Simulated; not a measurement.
# NaCNO: one contact scaled

Aim: change the length of one contact in NaCNO (C2–N3) by moving its two atoms, all else held, and follow energy and force. Methods of the runs shown: PAW. Its runs: shortest bond scaled by 1 (PAW); shortest bond scaled by 0.95 (PAW); shortest bond scaled by 0.9 (PAW); shortest bond scaled by 0.85 (PAW); shortest bond scaled by 0.7 (PAW and PAW (source dft)).

Computed with an electronic-structure code (DFT LDA, with the methods named in each step, unless a step's input says otherwise).

**1. The structure to begin with**

It takes space group R3m (No. 160, trigonal). Conventional cell: a = 3.673 Å, b = 3.673 Å, c = 15.195 Å, α = 90.00°, β = 90.00°, γ = 120.00°. Na (site symmetry 3m) is surrounded by 3 N at 2.47 Å and 3 O at 2.52 Å. C (site symmetry 3m) has 1 N at 1.19 Å and 1 O at 1.23 Å as nearest neighbours. N (site symmetry 3m) has 1 C at 1.19 Å as nearest neighbours. O (site symmetry 3m) has 1 C at 1.23 Å as nearest neighbours.

As a file:

```
Na C N O
1.0
     1.83629    1.06018    5.06487
    -1.83629    1.06018    5.06487
     0.00000   -2.12037    5.06487
Na C N O
1 1 1 1
Direct
  0.50524 0.50524 0.50524
  0.00078 0.00078 0.00078
  0.92220 0.92220 0.92220
  0.08178 0.08178 0.08178
```

Atoms are numbered in the order of the input: Na1, C2, N3, O4.

**2. Shortest bond scaled by 1, PAW**

Input file input.yaml:

```yaml
crystal:
  lattice:
    - [1.8362941924, 1.0601849463, 5.064873833]
    - [-1.8362941924, 1.0601849463, 5.064873833]
    - [0.0, -2.1203698926, 5.064873833]
  atoms:
    - { symbol: Na, position: [0.50524, 0.50524, 0.50524] }
    - { symbol: C, position: [0.000782, 0.000782, 0.000782] }
    - { symbol: "N", position: [0.922202, 0.922202, 0.922202] }
    - { symbol: O, position: [0.081775, 0.081775, 0.081775] }
kpoints:
  mp_grid: { grid: [6, 6, 6] }
scf:
  occupations: { method: fermi_dirac, width: 0.03 }
hamiltonian:
  xc: lda
  pseudopotentials: { kind: paw }
output:
  forces: true
  stress: true
  eigenvalues: true
  efg: { contact_densities: true }
  populations: true
```

Started as:

```bash
$ dft run input.yaml --threads 1 --pin off --max-ram 3072MiB --backend cpu --events-out ev --progress --plain --runs-dir out
```

Standard output:

```text
basis.fft_grid_basis auto: the FFT boxes are laid along the combinations [[1, 0, -1], [0, 1, -1], [0, 0, 1]] of the cell's own vectors, 3.673, 3.673 and 5.491 Å long. The dense box has 25×25×40 points. Along the cell's own vectors, as sized, it would have 40×40×40, 2.56 times as many. Of the 6 symmetry operations that the crystal satisfies within crystal.symmetry.tolerance (time reversal apart; of a slab, those that keep its plane) the dense box along the cell's own vectors carries 6, and the one as laid loses 4 of those. basis.fft_grid_basis: typed keeps the cell's own vectors: state it where this run's energies or levels are differenced outside the engine with another run's, or held beside a run that keeps those vectors.
Engine: dft
Pseudopotentials: kind: paw
Pseudopotential: Na, paw, valence charge 9, recommended cutoff 420 eV (normal)
Pseudopotential: C, paw, valence charge 4, recommended cutoff 420 eV (normal)
Pseudopotential: N, paw, valence charge 5, recommended cutoff 420 eV (normal)
Pseudopotential: O, paw, valence charge 6, recommended cutoff 420 eV (normal)
Functional definition: SPW92
  exchange = slater_x
  correlation = pw_c
Crystal: 4 atoms, lattice volume = 59.162 Å³
Basis set: ecut = 420 eV, 1163 PW (Γ), FFT grids on a1−a3, a2−a3, a3
Bands: 16, of which v1, the nominal top of the filled ones, is band 12 counted from 1 (11 counted from 0)
Symmetry: 6 space group operations
Space group: R3m (ITA 160), of the structure as read, at distance tolerance 3.9e-5 Å
k-points: 32 of 216 (time reversal used)
Non-local potential: Na, projectors of the file, l = 0: 3, l = 1: 2, l = 2: 1
Non-local potential: C, projectors of the file, l = 0: 2, l = 1: 2, l = 2: 1
Non-local potential: N, projectors of the file, l = 0: 2, l = 1: 2, l = 2: 1
Non-local potential: O, projectors of the file, l = 0: 2, l = 1: 2, l = 2: 1
PAW form: soft (Blöchl's): semilocal exchange-correlation on the pseudo side does not see the compensation charge
PAW frozen core: Na, regenerated for the run's functional, and the local potential with it (the file was generated under x = pbe(κ = 0.804, μ = 0.2195149727645171), c = pbe(β = 0.06672455060314922))
PAW frozen core: C, regenerated for the run's functional, and the local potential with it (the file was generated under x = pbe(κ = 0.804, μ = 0.2195149727645171), c = pbe(β = 0.06672455060314922))
PAW frozen core: N, regenerated for the run's functional, and the local potential with it (the file was generated under x = pbe(κ = 0.804, μ = 0.2195149727645171), c = pbe(β = 0.06672455060314922))
PAW frozen core: O, regenerated for the run's functional, and the local potential with it (the file was generated under x = pbe(κ = 0.804, μ = 0.2195149727645171), c = pbe(β = 0.06672455060314922))
PAW one-centre angular grid: Na, 110 points (default); XC on 64 Gauss nodes
PAW one-centre angular grid: C, 110 points (default); XC on 64 Gauss nodes
PAW one-centre angular grid: N, 110 points (default); XC on 64 Gauss nodes
PAW one-centre angular grid: O, 110 points (default); XC on 64 Gauss nodes
Initial density: superposition of atomic densities (neutral atoms: chi_scale 0, normalization atom), corrected by the library's trained network
Initial wavefunctions: pseudopotential atomic-orbital guess
Functional: x = slater, c = lda
SCF iter   1: F=—  HF=-2639.726690 eV  |F-HF|=—  |Δ(HF+E_count)|=         —  Δρ=1.02e-2  dr2=5.60e-2  ethr=1.77e-3  ⟨swp⟩=6.1  Hψ=2561  notcnv=0
preconditioner: auto → none  [insulator: Δε(μ)=3.978 eV  Ē_g=18.185 eV  σ=0.030 eV  W_gap=1.00  n_scr=14 (ndim 8)  ℏωp=22.6 eV  f_vac=0.169  D(μ)=0.00/eV (n_scr^D=0)  ε∞_Penn≈2.6]
SCF iter   2: F=—  HF=-2639.707848 eV  |F-HF|=—  |Δ(HF+E_count)|=   1.88e-2  Δρ=4.63e-3  dr2=7.13e-3  ethr=2.33e-4  ⟨swp⟩=2.4  Hψ=1172  notcnv=0
SCF iter   3: F=—  HF=-2639.705939 eV  |F-HF|=—  |Δ(HF+E_count)|=   1.91e-3  Δρ=1.81e-3  dr2=1.57e-3  ethr=2.97e-5  ⟨swp⟩=2.0  Hψ=896  notcnv=0
SCF iter   4: F=—  HF=-2639.705562 eV  |F-HF|=—  |Δ(HF+E_count)|=   3.76e-4  Δρ=6.22e-4  dr2=1.72e-4  ethr=6.54e-6  ⟨swp⟩=3.0  Hψ=800  notcnv=0
SCF iter   5: F=—  HF=-2639.705516 eV  |F-HF|=—  |Δ(HF+E_count)|=   4.67e-5  Δρ=2.49e-4  dr2=3.03e-5  ethr=7.18e-7  ⟨swp⟩=2.0  Hψ=593  notcnv=0
SCF iter   6: F=—  HF=-2639.705510 eV  |F-HF|=—  |Δ(HF+E_count)|=   6.07e-6  Δρ=1.09e-4  dr2=8.20e-6  ethr=1.26e-7  ⟨swp⟩=2.0  Hψ=734  notcnv=0
SCF iter   7: F=—  HF=-2639.705508 eV  |F-HF|=—  |Δ(HF+E_count)|=   1.55e-6  Δρ=2.47e-5  dr2=2.98e-7  ethr=3.42e-8  ⟨swp⟩=2.0  Hψ=545  notcnv=0
SCF iter   8: F=-2639.705508 eV  HF=-2639.705508 eV  |F-HF|=5.12e-9  |Δ(HF+E_count)|=   3.29e-8  Δρ=4.62e-6  dr2=7.84e-9  ethr=4.17e-10  ⟨swp⟩=5.5  Hψ=2015  notcnv=0
SCF 1 converged in 8 iterations: F = -2639.705508 eV  dr2 = 7.84e-9
SCF converged after 8 iterations
Free energy (F): -2639.705508 eV
Harris-Foulkes:  -2639.705508 eV  (|F-HF|=5.12e-9)
Internal energy: -2639.705508 eV  (E = F + TS)
E sigma→0 (E₀):  -2639.705508 eV
Fermi energy:    2.615232 eV
--- Per-component energies (eV) ---
  E_band       = -318.354233
  E_kinetic    = 510.977475
  E_local      = -2262.864286  (includes V_loc(G=0)·N_el)
  E_nonlocal   = 244.048601
  E_hartree    = 783.799714
  E_xc         = -213.688514
  E_vxc        = -272.764431  (∫ρ·V_xc dr)
  E_paw        = -602.190756  (= ΣΔE_a)
  E_vpaw       = -105.355229  (= ΣTr[D̂ρ^β])
  E_aug_tail   = 0.002533  (compensation charges beyond the density's cutoff)
  E_ewald      = -1100.170963
  E_core_change = 0.380688  (= ΣΔE_core)
  E_smearing   = -0.000000  (= −TS)
  E_closure    = -0.000000  (closes the sum)
  Σ components = -2639.705508   (vs F -2639.705508, Δ=0.00e0)
--- Forces (eV/Å), atoms counted from 1 ---
  atom   1  Na    -0.00000000    -0.00000000     0.05099384
  atom   2  C     -0.00000000    -0.00000000     0.25459376
  atom   3  N     -0.00000000    -0.00000000     0.67022587
  atom   4  O     -0.00000000     0.00000000    -0.97568721
  max |Σ_I F_I| component: 1.26e-4 eV/Å
--- Stress (GPa, compression-positive) ---
       -2.984305       0.000000       0.000000
        0.000000      -2.984305       0.000000
        0.000000       0.000000      -9.108567
  P = ⅓ Tr σ = -5.0257 GPa (-50.257 kbar)
--- PAW observables at the nuclei: V_zz in 10²¹ V/m², potentials from the cell's mean, atoms counted from 1 ---
  atom   1  Na V_zz =    +0.387209   η = 0.0000   by run symmetry: allowed
            electrostatic potential = -974.010252 V   contact ρ = 5836.338163 e/Å³
  atom   2  C  V_zz =    -2.562693   η = 0.0000   by run symmetry: allowed
            electrostatic potential = -407.239879 V   contact ρ = 852.522122 e/Å³
  atom   3  N  V_zz =    -1.207333   η = 0.0000   by run symmetry: allowed
            electrostatic potential = -508.702992 V   contact ρ = 1392.249288 e/Å³
  atom   4  O  V_zz =   +10.984418   η = 0.0000   by run symmetry: allowed
            electrostatic potential = -614.962974 V   contact ρ = 2124.648225 e/Å³
--- Band table (eV; the first three rows and the last of 32) ---
  k-point 0: bands = ["-47.7613", "-20.3378", "-20.2504", "-20.2504", "-19.6816", "-15.0242", "-6.0594", "-3.3610", "-3.3610", "-2.4971", "0.3621", "0.3621", "4.6516", "8.3602", "8.3602", "9.8558"]
  k-point 1: bands = ["-47.7608", "-20.3322", "-20.2701", "-20.2528", "-19.6558", "-14.9993", "-5.9840", "-3.6564", "-3.4104", "-2.4652", "0.1428", "0.3096", "5.3372", "7.7745", "8.3150", "10.2907"]
  k-point 2: bands = ["-47.7598", "-20.3365", "-20.2895", "-20.2577", "-19.6083", "-14.9479", "-5.8267", "-4.1759", "-3.5087", "-2.4200", "-0.2263", "0.2073", "6.7068", "7.0988", "8.2309", "10.6112"]
  k-point 31: bands = ["-47.7613", "-20.3628", "-20.2503", "-20.2503", "-19.6431", "-15.0651", "-5.7492", "-3.4137", "-3.4137", "-2.9826", "0.5313", "0.5313", "5.3515", "8.0185", "8.0185", "8.2907"]
--- Löwdin populations: 4 sites ---
  site symbol       q [e]
     0     Na      8.2389
     1      C      3.5895
     2      N      5.5274
     3      O      6.4710
  spilling = 0.007216 (of n_electrons = 24.000000)
```

Run time: 2.6 s. Hardware: 1 thread of Intel Xeon 6975P-C (Granite Rapids), shared host; peak memory 0.43 GiB.

In short: pressure -5.03 GPa; gap on the k mesh 4.12 eV; largest force 0.976 eV/Å; Vzz Na1 0.39 (η = 0.00), C2 -2.56 (η = 0.00), N3 -1.21 (η = 0.00), O4 10.98 (η = 0.00) (10²¹ V/m²).

**3. Shortest bond scaled by 0.95, PAW**

Changes to input.yaml since step 2:

```diff
@@ -7,4 +7,4 @@
     - { symbol: Na, position: [0.50524, 0.50524, 0.50524] }
-    - { symbol: C, position: [0.000782, 0.000782, 0.000782] }
-    - { symbol: "N", position: [0.922202, 0.922202, 0.922202] }
+    - { symbol: C, position: [-0.0011825, -0.0011825, -0.0011825] }
+    - { symbol: "N", position: [0.9241665, 0.9241665, 0.9241665] }
     - { symbol: O, position: [0.081775, 0.081775, 0.081775] }
```

Started as:

```bash
$ dft run input.yaml --threads 1 --pin off --max-ram 3072MiB --backend cpu --events-out ev --progress --plain --runs-dir out
```

Standard output:

```text
basis.fft_grid_basis auto: the FFT boxes are laid along the combinations [[1, 0, -1], [0, 1, -1], [0, 0, 1]] of the cell's own vectors, 3.673, 3.673 and 5.491 Å long. The dense box has 25×25×40 points. Along the cell's own vectors, as sized, it would have 40×40×40, 2.56 times as many. Of the 6 symmetry operations that the crystal satisfies within crystal.symmetry.tolerance (time reversal apart; of a slab, those that keep its plane) the dense box along the cell's own vectors carries 6, and the one as laid loses 4 of those. basis.fft_grid_basis: typed keeps the cell's own vectors: state it where this run's energies or levels are differenced outside the engine with another run's, or held beside a run that keeps those vectors.
Engine: dft
Pseudopotentials: kind: paw
Pseudopotential: Na, paw, valence charge 9, recommended cutoff 420 eV (normal)
Pseudopotential: C, paw, valence charge 4, recommended cutoff 420 eV (normal)
Pseudopotential: N, paw, valence charge 5, recommended cutoff 420 eV (normal)
Pseudopotential: O, paw, valence charge 6, recommended cutoff 420 eV (normal)
Functional definition: SPW92
  exchange = slater_x
  correlation = pw_c
Crystal: 4 atoms, lattice volume = 59.162 Å³
Basis set: ecut = 420 eV, 1163 PW (Γ), FFT grids on a1−a3, a2−a3, a3
Bands: 16, of which v1, the nominal top of the filled ones, is band 12 counted from 1 (11 counted from 0)
Symmetry: 6 space group operations
Space group: R3m (ITA 160), of the structure as read, at distance tolerance 3.9e-5 Å
k-points: 32 of 216 (time reversal used)
Non-local potential: Na, projectors of the file, l = 0: 3, l = 1: 2, l = 2: 1
Non-local potential: C, projectors of the file, l = 0: 2, l = 1: 2, l = 2: 1
Non-local potential: N, projectors of the file, l = 0: 2, l = 1: 2, l = 2: 1
Non-local potential: O, projectors of the file, l = 0: 2, l = 1: 2, l = 2: 1
PAW form: soft (Blöchl's): semilocal exchange-correlation on the pseudo side does not see the compensation charge
PAW frozen core: Na, regenerated for the run's functional, and the local potential with it (the file was generated under x = pbe(κ = 0.804, μ = 0.2195149727645171), c = pbe(β = 0.06672455060314922))
PAW frozen core: C, regenerated for the run's functional, and the local potential with it (the file was generated under x = pbe(κ = 0.804, μ = 0.2195149727645171), c = pbe(β = 0.06672455060314922))
PAW frozen core: N, regenerated for the run's functional, and the local potential with it (the file was generated under x = pbe(κ = 0.804, μ = 0.2195149727645171), c = pbe(β = 0.06672455060314922))
PAW frozen core: O, regenerated for the run's functional, and the local potential with it (the file was generated under x = pbe(κ = 0.804, μ = 0.2195149727645171), c = pbe(β = 0.06672455060314922))
PAW one-centre angular grid: Na, 110 points (default); XC on 64 Gauss nodes
PAW one-centre angular grid: C, 110 points (default); XC on 64 Gauss nodes
PAW one-centre angular grid: N, 110 points (default); XC on 64 Gauss nodes
PAW one-centre angular grid: O, 110 points (default); XC on 64 Gauss nodes
Initial density: superposition of atomic densities (neutral atoms: chi_scale 0, normalization atom), corrected by the library's trained network
Initial wavefunctions: pseudopotential atomic-orbital guess
Functional: x = slater, c = lda
SCF iter   1: F=—  HF=-2639.537875 eV  |F-HF|=—  |Δ(HF+E_count)|=         —  Δρ=1.06e-2  dr2=5.95e-2  ethr=1.77e-3  ⟨swp⟩=6.0  Hψ=2570  notcnv=0
preconditioner: auto → none  [insulator: Δε(μ)=4.224 eV  Ē_g=18.352 eV  σ=0.030 eV  W_gap=1.00  n_scr=14 (ndim 8)  ℏωp=22.6 eV  f_vac=0.172  D(μ)=0.00/eV (n_scr^D=0)  ε∞_Penn≈2.5]
SCF iter   2: F=—  HF=-2639.519427 eV  |F-HF|=—  |Δ(HF+E_count)|=   1.84e-2  Δρ=5.46e-3  dr2=1.10e-2  ethr=2.48e-4  ⟨swp⟩=2.2  Hψ=1122  notcnv=0
SCF iter   3: F=—  HF=-2639.516642 eV  |F-HF|=—  |Δ(HF+E_count)|=   2.78e-3  Δρ=2.17e-3  dr2=2.31e-3  ethr=4.58e-5  ⟨swp⟩=2.0  Hψ=896  notcnv=0
SCF iter   4: F=—  HF=-2639.516122 eV  |F-HF|=—  |Δ(HF+E_count)|=   5.20e-4  Δρ=8.49e-4  dr2=3.52e-4  ethr=9.63e-6  ⟨swp⟩=2.0  Hψ=691  notcnv=0
SCF iter   5: F=—  HF=-2639.516041 eV  |F-HF|=—  |Δ(HF+E_count)|=   8.09e-5  Δρ=3.77e-4  dr2=7.45e-5  ethr=1.47e-6  ⟨swp⟩=2.0  Hψ=726  notcnv=0
SCF iter   6: F=—  HF=-2639.516023 eV  |F-HF|=—  |Δ(HF+E_count)|=   1.81e-5  Δρ=7.96e-5  dr2=1.68e-6  ethr=3.11e-7  ⟨swp⟩=2.9  Hψ=740  notcnv=0
SCF iter   7: F=-2639.516023 eV  HF=-2639.516023 eV  |F-HF|=3.83e-9  |Δ(HF+E_count)|=   4.58e-7  Δρ=1.52e-5  dr2=5.39e-8  ethr=4.17e-10  ⟨swp⟩=3.4  Hψ=2392  notcnv=0
SCF 1 converged in 7 iterations: F = -2639.516023 eV  dr2 = 5.39e-8
SCF converged after 7 iterations
Free energy (F): -2639.516023 eV
Harris-Foulkes:  -2639.516023 eV  (|F-HF|=3.83e-9)
Internal energy: -2639.516023 eV  (E = F + TS)
E sigma→0 (E₀):  -2639.516023 eV
Fermi energy:    2.526611 eV
--- Per-component energies (eV) ---
  E_band       = -319.004142
  E_kinetic    = 513.557690
  E_local      = -2272.498906  (includes V_loc(G=0)·N_el)
  E_nonlocal   = 245.277738
  E_hartree    = 787.031822
  E_xc         = -214.163888
  E_vxc        = -273.375344  (∫ρ·V_xc dr)
  E_paw        = -602.778588  (= ΣΔE_a)
  E_vpaw       = -106.035580  (= ΣTr[D̂ρ^β])
  E_aug_tail   = 0.002531  (compensation charges beyond the density's cutoff)
  E_ewald      = -1096.325110
  E_core_change = 0.380688  (= ΣΔE_core)
  E_smearing   = -0.000000  (= −TS)
  E_closure    = -0.000000  (closes the sum)
  Σ components = -2639.516023   (vs F -2639.516023, Δ=0.00e0)
--- Forces (eV/Å), atoms counted from 1 ---
  atom   1  Na     0.00000000     0.00000000    -0.11430245
  atom   2  C      0.00000000    -0.00000000     8.15116829
  atom   3  N      0.00000000     0.00000000    -5.71787110
  atom   4  O      0.00000000     0.00000000    -2.31885296
  max |Σ_I F_I| component: 1.42e-4 eV/Å
--- Stress (GPa, compression-positive) ---
       -3.310391       0.000000       0.000000
        0.000000      -3.310391      -0.000000
        0.000000      -0.000000       5.755867
  P = ⅓ Tr σ = -0.2883 GPa (-2.883 kbar)
--- PAW observables at the nuclei: V_zz in 10²¹ V/m², potentials from the cell's mean, atoms counted from 1 ---
  atom   1  Na V_zz =    +0.348754   η = 0.0000   by run symmetry: allowed
            electrostatic potential = -973.956278 V   contact ρ = 5836.292644 e/Å³
  atom   2  C  V_zz =    -2.571340   η = 0.0000   by run symmetry: allowed
            electrostatic potential = -407.636994 V   contact ρ = 852.833966 e/Å³
  atom   3  N  V_zz =    -3.131841   η = 0.0000   by run symmetry: allowed
            electrostatic potential = -508.897276 V   contact ρ = 1392.018221 e/Å³
  atom   4  O  V_zz =   +12.996112   η = 0.0000   by run symmetry: allowed
            electrostatic potential = -615.180666 V   contact ρ = 2124.746586 e/Å³
--- Band table (eV; the first three rows and the last of 32) ---
  k-point 0: bands = ["-47.8085", "-20.3641", "-20.2970", "-20.2970", "-19.1518", "-15.7191", "-5.8193", "-3.2631", "-3.2631", "-2.5632", "0.1512", "0.1512", "4.6875", "8.7360", "8.7360", "9.8186"]
  k-point 1: bands = ["-47.8080", "-20.3587", "-20.3143", "-20.2994", "-19.1247", "-15.6991", "-5.7424", "-3.5805", "-3.3150", "-2.5177", "-0.0378", "0.1037", "5.3561", "8.0776", "8.6868", "10.2396"]
  k-point 2: bands = ["-47.8070", "-20.3595", "-20.3356", "-20.3042", "-19.0722", "-15.6579", "-5.5823", "-4.1162", "-3.4181", "-2.4698", "-0.3646", "0.0109", "6.7461", "7.3220", "8.5953", "10.6005"]
  k-point 31: bands = ["-47.8085", "-20.3798", "-20.2969", "-20.2969", "-19.1158", "-15.7625", "-5.5142", "-3.3204", "-3.3204", "-3.0224", "0.3157", "0.3157", "5.3199", "8.2544", "8.3902", "8.3902"]
--- Löwdin populations: 4 sites ---
  site symbol       q [e]
     0     Na      8.2389
     1      C      3.5858
     2      N      5.4843
     3      O      6.5100
  spilling = 0.007545 (of n_electrons = 24.000000)
```

It took 2.6 s on 1 thread of Intel Xeon 6975P-C (Granite Rapids), shared host; peak memory 0.43 GiB.

Read from it: pressure -0.29 GPa; gap on the k mesh 4.37 eV; largest force 8.151 eV/Å; Vzz Na1 0.35 (η = 0.00), C2 -2.57 (η = 0.00), N3 -3.13 (η = 0.00), O4 13.00 (η = 0.00) (10²¹ V/m²).

[end of part 1 of 3]
